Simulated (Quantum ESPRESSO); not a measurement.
Runs of Quantum ESPRESSO 7.5 on TiNi. It takes space group Pm-3m (No. 221, cubic). Conventional cell: a = 2.988 Å, b = 2.988 Å, c = 2.988 Å, α = 90.00°, β = 90.00°, γ = 90.00°. Ni (site symmetry m-3m) is surrounded by 8 Ti at 2.59 Å. Ti (site symmetry m-3m) has 8 Ni at 2.59 Å as nearest neighbours. The cell comes from a database or a generator and needn't be the stable form of this composition.

```csv
cell,gap on the mesh (eV),pressure (GPa),moment (μB)
relaxed to 20 GPa,none,20.0,0.00
relaxed,none,0.0,(a)
relaxed to 10 GPa,none,10.0,0.12
relaxed to 5 GPa,none,5.0,0.26
relaxed to 40 GPa,none,40.0,0.00
```

Alike in all rows: task phonons; level PBEsol; potentials or basis PseudoDojo 0.4.1 SR PBEsol standard; spin collinear, ferromagnetic start; k mesh 6 × 6 × 6; cutoff (eV) 1333; smearing cold 0.2 eV.

**Question.** Fill in the values left out.

**Answer.** (a) 0.37.

Caveats: the mesh is thin for the phonons of a metal; the cell is more than 3 GPa from zero pressure, which shifts response properties (some runs).

A gap of «none» marks a metal or a gap under the smearing width.

Run times: 5 timed runs behind this (PBEsol phonon) took 3.2 to 4.3 min of wall time each (median 3.9 min), on 4 MPI ranks of AMD EPYC 7R13 (Zen 3). The hosts were shared with other jobs.
